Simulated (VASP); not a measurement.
Crystal: HfS2.

```
Hf S
1.0
     3.63966    0.00000    0.00000
    -1.81983    3.15204    0.00000
     0.00000    0.00000    6.05556
Hf S
1 2
Cartesian
  0.0000 0.0000 0.0000
  0.0000 2.1014 1.4294
  1.8198 1.0507 4.6262
```

The cell is a database's computed one.

| Item | Value |
| --- | --- |
| Program | VASP 6.6.1 |
| Task | single point |
| Functional | PBE |
| Potentials or basis | VASP PAW PBE potentials, release 64 (Hf_pv, S) |
| Cutoff | 520 eV |
| k mesh | 8 × 8 × 5 |
| Occupations | fermi-dirac, width 0.05 eV |
| Spin | no spin polarisation |

On this cell: pressure 1.3 GPa; largest force 0.149 eV/Å; band gap on the k mesh 1.22 eV, indirect (least direct gap 1.93 eV).

The same run follows on a disturbed copy (atoms moved at random, drawn with an rms of 0.05 Å):

```
Hf S
1.0
     3.63966    0.00000    0.00000
    -1.81983    3.15204    0.00000
     0.00000    0.00000    6.05556
Hf S
1 2
Direct
  0.99920 0.97422 0.00743
  0.33068 0.64862 0.23809
  0.65334 0.32435 0.75579
```

Q: What changes?

A: The energy moves by +14.1 meV/atom; pressure -0.2 GPa; largest force 0.949 eV/Å; band gap on the k mesh 1.15 eV, indirect (least direct gap 1.94 eV).

Forces on the atoms (eV/Å):
```
Hf  -0.092  0.095 -0.940
S   -0.086  0.011  0.285
S    0.178 -0.106  0.655
```

Stress tensor (GPa, compression positive):
```
-0.09  0.08 -0.87
 0.08 -0.13  0.39
-0.87  0.39 -0.27
```

Caveats: spin-orbit coupling is left out, which moves the levels of the heavy elements; an odd mesh through Γ misses points on the zone boundary, where band edges often lie; this functional lacks dispersion, which binds the layers, so the pressure and a relaxed spacing across them are unreliable (some runs).

Time and hardware: of two timed runs behind this (PBE single point; inputs of 3 atoms), the shorter took 27 s of wall time and the longer 1.9 min, on one MPI rank of Intel Xeon Platinum 8559C (Emerald Rapids). Launch command: `mpirun -np 1 vasp_std > vasp.out`. The hosts were shared with other jobs, which can slow a run.
